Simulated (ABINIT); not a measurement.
Write the native input for ABINIT 10.8.3 (patched build) that does the following.

```
Task                : band structure
Functional          : r2SCAN
Potentials or basis : JTH PAW PBE v2.0
Cutoff              : 653 eV
k mesh              : 9 × 9 × 9
Occupations         : fermi-dirac, width 0.05 eV
Spin                : no spin polarisation
Fine-grid cutoff    : 1251.72 eV
```

The system is ZrS.

```
Zr S
1.0
     0.00000    2.62500    2.62500
     2.62500    0.00000    2.62500
     2.62500    2.62500    0.00000
Zr S
1 1
Direct
  0.00000 0.00000 0.00000
  0.50000 0.50000 0.50000
```

These files were run (other wordings do the same):

run.abi

```
# Datasets: ground state, then fixed potential
ndtset 2

# Pseudopotentials
pp_dirpath "./"
pseudos "Zr.GGA_PBE-JTH.xml, S.GGA_PBE-JTH.xml"

# Structure
acell 3*1.0 Angstrom
rprim
     0.0000000000     2.6250000000     2.6250000000
     2.6250000000     0.0000000000     2.6250000000
     2.6250000000     2.6250000000     0.0000000000
ntypat 2
znucl 40 16
natom 2
typat 1 2
xred
     0.0000000000     0.0000000000     0.0000000000
     0.5000000000     0.5000000000     0.5000000000

# Plane-wave basis
ecut 24.0
pawecutdg 46.0

# Exchange and correlation
ixc -497498
usekden 1
pawxcdev 0

# Bands and occupations
occopt 3
tsmear 0.05 eV

# SCF cycle
nstep 100

# Output
iomode 3
prtwf 0
prteig 0
prtebands 0
enunit 1
prtden1 1
prtkden1 1

# Dataset 1
kptopt1 1
ngkpt1 9 9 9
nshiftk1 1
shiftk1 0.0 0.0 0.0
nband1 13
tolvrs1 1.0e-7

# Dataset 2: bands along G-X-W-K-G-L-U-W-L-K
iscf2 -2
getden2 1
getkden2 1
nband2 19
nbdbuf2 4
tolwfr2 1.0e-11
kptopt2 -9
ndivsm2 6
prteig2 1
prtvol2 -3
kptbounds2
     0.0000000000     0.0000000000     0.0000000000
     0.5000000000     0.0000000000     0.5000000000
     0.5000000000     0.2500000000     0.7500000000
     0.3750000000     0.3750000000     0.7500000000
     0.0000000000     0.0000000000     0.0000000000
     0.5000000000     0.5000000000     0.5000000000
     0.6250000000     0.2500000000     0.6250000000
     0.5000000000     0.2500000000     0.7500000000
     0.5000000000     0.5000000000     0.5000000000
     0.3750000000     0.3750000000     0.7500000000
```

Potentials or basis: JTH PAW PBE v2.0.

Launch:

```console
$ abinit run.abi > log 2>&1
```

Results of the run:

| Quantity | Value |
| --- | --- |
| Pressure | -2.1 GPa |
| Band gap on the k mesh | none (metal or under the smearing width) |
| Valence electrons inside the program's atomic spheres | Zr 9.05; S 3.68 |

Caveat: the PAW data sets were made with another functional, which shifts forces and pressure a little.

It took 2.2 min on 1 thread of AMD EPYC 9R14 (Zen 4), on a shared host, peak memory 0.16 GiB.
